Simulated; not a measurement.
CuO (Tenorite):

```
Cu O
1.0
     2.34185   -1.71130    0.00000
     2.34185    1.71130    0.00000
    -0.85003    0.00000    5.05787
Cu O
2 2
Direct
  0.50000 0.00000 0.50000
  0.00000 0.50000 0.00000
  0.41840 0.58160 0.75000
  0.58160 0.41840 0.25000
```

```yaml
Program: an electronic-structure code
Task: relaxation of cell and atoms
Functional: BLYP
Dispersion: D3(BJ)
Potentials_or_basis: built-in PAW
Cutoff: "420 eV (not typed: the program's choice for these potentials)"
k_mesh: 10 × 10 × 5
Occupations: fermi-dirac, width 0.05 eV
Spin: no spin polarisation
```

At the start: volume 10.13 Å³/atom.

Problem. Where does the relaxation end?

Solution. It ends after 19 steps and the volume is 10.98 Å³/atom (+8.3 %); space group P4_2/mmc (No. 131, to 0.05 Å).

The path:
| step | energy change (eV) | largest force (eV/Å) | volume (Å³) |
| --- | --- | --- | --- |
| 1 | 0.0000 | 0.2305 | 40.54 |
| 2 | -0.0206 | 0.2184 | 41.31 |
| 3 | -0.0494 | 0.0427 | 42.59 |
| 4 | -0.0577 | 0.0334 | 42.80 |
| 5 | -0.0634 | 0.0261 | 42.79 |
| 6 | -0.0637 | 0.0009 | 42.82 |
| 7 | -0.1022 | 0.0021 | 42.82 |
| 8 | -0.1170 | 0.0058 | 43.45 |
| 9 | -0.1208 | 0.0006 | 43.70 |
| 10 | -0.1213 | 0.0006 | 43.65 |
| 11 | -0.1350 | 0.0012 | 43.65 |
| 12 | -0.1387 | 0.0007 | 43.83 |
| 13 | -0.1389 | 0.0011 | 43.86 |
| 14 | -0.1417 | 0.0016 | 43.86 |
| 15 | -0.1422 | 0.0003 | 43.89 |
| 16 | -0.1422 | 0.0004 | 43.90 |
| 17 | -0.1427 | 0.0003 | 43.90 |
| 18 | -0.1428 | 0.0003 | 43.90 |
| 19 | -0.1428 | 0.0003 | 43.90 |

Final structure:
```xyz
4
Lattice="2.0582 -2.0535 0.1598 2.0582 2.0535 0.1598 -0.4020 0.0000 5.1627" Properties=species:S:1:pos:R:3 pbc="T T T"
Cu    0.8281   -1.0268    2.6612
Cu    1.0291    1.0268    0.0799
O     1.7567    0.0003    4.0318
O     1.9577   -0.0003    1.4504
```

Caveat: the plane-wave basis is chosen anew once the cell has moved, so the energies of steps on either side of that aren't comparable; the pressure holds a Pulay correction of +0.8 GPa for the finite cutoff; the run has no spin polarisation; the PAW data sets come from PBE, with cores solved anew for the run's functional, which leaves a small shift of forces and pressure.

Cost: the BLYP+D3(BJ) cell relaxation behind this (4 atoms in its input) took 2.5 min of wall time on 2 threads of Intel Xeon at 2.5 GHz (Skylake/Cascade Lake), with a peak memory of 0.47 GiB. Command: `dft run input.yaml --threads 2 --pin off --max-ram 5632MiB --backend cpu --events-out ev --progress --plain --runs-dir out`. The host was shared with other jobs. The program was a development build.
